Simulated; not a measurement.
**TlBi2 under changes of volume**

One of the cells (31.927 Å³/atom); the others are scaled copies at fixed shape and fractional positions:

```
Bi Tl
1.0
     5.70866    0.00000    0.00000
    -2.85433    4.94385    0.00000
     0.00000    0.00000    3.39376
Bi Tl
2 1
Direct
  0.33333 0.66667 0.50000
  0.66667 0.33333 0.50000
  0.00000 0.00000 0.00000
```

The cell is a database's computed one.

- Program: an electronic-structure code
- Functional: PBEsol
- Potentials or basis: built-in PAW
- Cutoff: 420 eV (not typed: the program's choice for these potentials)
- k mesh: 6 × 6 × 8
- Occupations: fermi-dirac, width 0.05 eV
- Spin: no spin polarisation

```csv
volume (Å³/atom),energy over the lowest point (meV/atom),pressure (GPa)
30.011,?,?
30.650,0.00,-0.2
31.289,2.56,-1.1
31.927,8.57,-1.9
32.566,17.65,-2.6
33.204,29.46,-3.3
33.843,43.69,-3.8
```

What does the run at 30.011 Å³/atom give?

Energy over the lowest point 1.30 meV/atom; pressure 0.9 GPa.

Worked out: A Birch-Murnaghan fit of order 3 (a polynomial in V^(-2/3)) to the other rows has its minimum at 30.54 Å³/atom, just outside them, with B0 = V·E''(V) = 48 GPa and B' = 4.7 at fixed shape and positions, which overstates the stiffness. It gives 1.34 meV/atom at 30.011 Å³/atom, against the run's 1.30, and -dE/dV = 0.9 GPa, against 0.9.

Energies are extrapolated to zero smearing.

Caveats: the PAW data sets come from PBE, with cores solved anew for the run's functional, which leaves a small shift of forces and pressure.

Timing: 7 timed runs behind this (PBEsol single point; inputs of 3 atoms) took 2.1 to 2.9 s of wall time each (median 2.6 s), on 2 threads of Arm Neoverse V2. Launch command: `dft run input.yaml --threads 2 --pin off --max-ram 5632MiB --backend cpu --events-out ev --progress --plain --runs-dir out`. The hosts were shared, so the times are rough. The program was a development build.
